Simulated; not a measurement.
A plane-wave DFT run (scalar-relativistic PAW potentials unless the input names others): input and command.

```yaml
crystal:
  lattice:
    - [3.1030158767, -1.7895571039, -0.3691538944]
    - [3.1030158767, 1.7895571039, -0.3691538944]
    - [-3.2623310078, 0.0, 5.4540706968]
  atoms:
    - { symbol: Na, position: [0.9907227882, 0.9907227882, 0.4800019781] }
    - { symbol: C, position: [0.9978585431, 0.9978585431, 0.9923235387] }
    - { symbol: "N", position: [0.1682242281, 0.1682242281, 0.227009902] }
    - { symbol: O, position: [0.8231954407, 0.8231954407, 0.7506655811] }
basis:
  ecutwfc: 420
kpoints:
  mp_grid: { grid: [10, 10, 6] }
hamiltonian:
  xc: pbe
  dispersion: d3bj
scf:
  occupations: { method: tetrahedron_uncorrected }
  lower_state_search: standard
output:
  forces: true
  eigenvalues: true
  stress: true
```

```bash
dft run input.yaml --threads 1 --pin off --max-ram 2560MiB --backend cpu --events-out ev --progress --plain --runs-dir out
```

Abridged log:
```
Pseudopotentials: kind: paw
Pseudopotential: Na, paw, valence charge 9, recommended cutoff 420 eV (normal)
Pseudopotential: C, paw, valence charge 4, recommended cutoff 420 eV (normal)
Pseudopotential: N, paw, valence charge 5, recommended cutoff 420 eV (normal)
Pseudopotential: O, paw, valence charge 6, recommended cutoff 420 eV (normal)
Functional definition: PBE
Crystal: 4 atoms, lattice volume = 56.263 Å³
Basis set: ecut = 420 eV, 1079 PW (Γ), exchange–correlation on 50×50×90 points (8 copies of the dense FFT grid, shifted against one another)
Bands: 16, of which v1, the nominal top of the filled ones, is band 12 counted from 1 (11 counted from 0)
Symmetry: 2 space group operations
Space group: Cm (ITA 8), of the structure as read, at distance tolerance 3.8e-5 Å
k-points: 172 of 600 (time reversal used)
Initial density: superposition of atomic densities (neutral atoms: chi_scale 0, normalization atom), corrected by the library's trained network
Initial wavefunctions: pseudopotential atomic-orbital guess
Functional: x = pbe(κ = 0.804, μ = 0.21951497), c = pbe(β = 0.06672455)
SCF iter   1: F=—  HF=-2690.603013 eV  |F-HF|=—  |Δ(HF+E_count)|=         —  Δρ=1.42e-3  dr2=8.63e-4  ethr=1.77e-3  ⟨swp⟩=6.4  Hψ=14170  notcnv=0
SCF iter   2: F=—  HF=-2690.604576 eV  |F-HF|=—  |Δ(HF+E_count)|=   1.56e-3  Δρ=6.40e-4  dr2=8.21e-5  ethr=3.60e-6  ⟨swp⟩=2.7  Hψ=7066  notcnv=0
SCF iter   3: F=—  HF=-2690.605146 eV  |F-HF|=—  |Δ(HF+E_count)|=   5.70e-4  Δρ=3.20e-4  dr2=4.12e-5  ethr=3.42e-7  ⟨swp⟩=2.1  Hψ=4841  notcnv=0
SCF iter   4: F=—  HF=-2690.605306 eV  |F-HF|=—  |Δ(HF+E_count)|=   1.60e-4  Δρ=2.93e-4  dr2=5.38e-5  ethr=1.72e-7  ⟨swp⟩=3.0  Hψ=4893  notcnv=0
SCF iter   5: F=—  HF=-2690.605312 eV  |F-HF|=—  |Δ(HF+E_count)|=   5.82e-6  Δρ=3.83e-5  dr2=3.76e-7  ethr=1.72e-7  ⟨swp⟩=2.0  Hψ=4645  notcnv=0
SCF iter   6: F=—  HF=-2690.605313 eV  |F-HF|=—  |Δ(HF+E_count)|=   1.23e-6  Δρ=1.73e-5  dr2=1.48e-7  ethr=4.17e-10  ⟨swp⟩=5.0  Hψ=10166  notcnv=0
SCF iter   7: F=-2690.605313 eV  HF=-2690.605313 eV  |F-HF|=4.33e-9  |Δ(HF+E_count)|=   3.22e-8  Δρ=4.41e-6  dr2=5.12e-9  ethr=4.17e-10  ⟨swp⟩=4.0  Hψ=8395  notcnv=0
SCF 1 converged in 7 iterations: F = -2690.605313 eV  dr2 = 5.12e-9
SCF converged after 7 iterations
Free energy (F): -2690.605313 eV
Harris-Foulkes:  -2690.605313 eV  (|F-HF|=4.33e-9)
Internal energy: -2690.605313 eV  (E = F + TS)
E sigma→0 (E₀):  -2690.605313 eV
Fermi energy:    1.242258 eV
  E_disp       = -0.485193  (pairwise vdW)
--- Forces (eV/Å), atoms counted from 1 ---
  atom   1  Na    -0.00007666     0.00000000     0.00008280
  atom   2  C      0.00035044     0.00000000    -0.00324625
  atom   3  N     -0.00120381     0.00000000     0.00025009
  atom   4  O      0.00095247     0.00000000     0.00297399
--- Stress (GPa, compression-positive) ---
       -0.019346       0.000000      -0.028687
        0.000000       0.001572       0.000000
       -0.028684       0.000000      -0.003145
  P = ⅓ Tr σ = -0.0070 GPa (-0.070 kbar)
```

Apart from outputs and empty bands, the input differs from a reference run on usual settings in scf.lower_state_search: not typed → "standard"; scf.occupations.width: 0.05 → not typed; scf.occupations.method: "gaussian" → "tetrahedron_uncorrected". The reference, at the same geometry, gave pressure -0.01 GPa, largest force 0.003 eV/Å, gap on the mesh 4.54 eV. This run converged in 7 SCF iterations (reference: 7) with an energy at zero smearing within 0.01 meV/atom of the reference's, pressure -0.01 GPa, largest force 0.003 eV/Å, gap on the mesh 4.54 eV.

The run took 12 s on 1 thread of Arm Neoverse V2 (shared host), peak memory 0.43 GiB.